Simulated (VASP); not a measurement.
## RbCl: single point with PBE

RbCl:

```
Rb Cl
1.0
     3.93597    0.00000    0.00000
     0.00000    3.93597    0.00000
     0.00000    0.00000    3.93597
Rb Cl
1 1
Direct
  0.00691 0.01004 0.99409
  0.50768 0.51469 0.51125
```

The cell comes from a database or a generator and needn't be the stable form of this composition.

The cell isn't the ideal one: atoms moved at random, drawn with an rms of 0.05 Å.

| Item | Value |
| --- | --- |
| Program | VASP 6.6.1 |
| Task | single point |
| Functional | PBE |
| Potentials or basis | VASP PAW PBE potentials, release 64 (Rb_sv, Cl) |
| Cutoff | 520 eV |
| k mesh | 7 × 7 × 7 |
| Occupations | fermi-dirac, width 0.05 eV |
| Spin | no spin polarisation |
| Further INCAR settings | ALGO = Normal; EDIFF = 1e-07; NBANDS = 15 |

```
Pressure               : 1.0 GPa
Largest force          : 0.063 eV/Å
Band gap on the k mesh : 4.99 eV, indirect (least direct gap 5.06 eV)
```

Forces in eV/Å, atoms in the order of the input:
```
Rb   0.003  0.017  0.061
Cl  -0.003 -0.017 -0.061
```

Levels at points of the mesh, in eV from the valence-band top:
```tsv
k point	band 4	band 5	band 6	band 7	band 8	band 9	band 10	band 11	band 12	band 13
(0.00, 0.00, 0.00)	-8.44	-8.44	-0.07	-0.07	-0.07	4.99	6.26	6.28	11.00	11.01
```

Run time: 60 s on 1 thread of Intel(R) Xeon(R) Platinum 8559C (Emerald Rapids) (shared host), peak memory 0.27 GiB.

Caveat: an odd mesh through Γ misses points on the zone boundary, where band edges often lie.
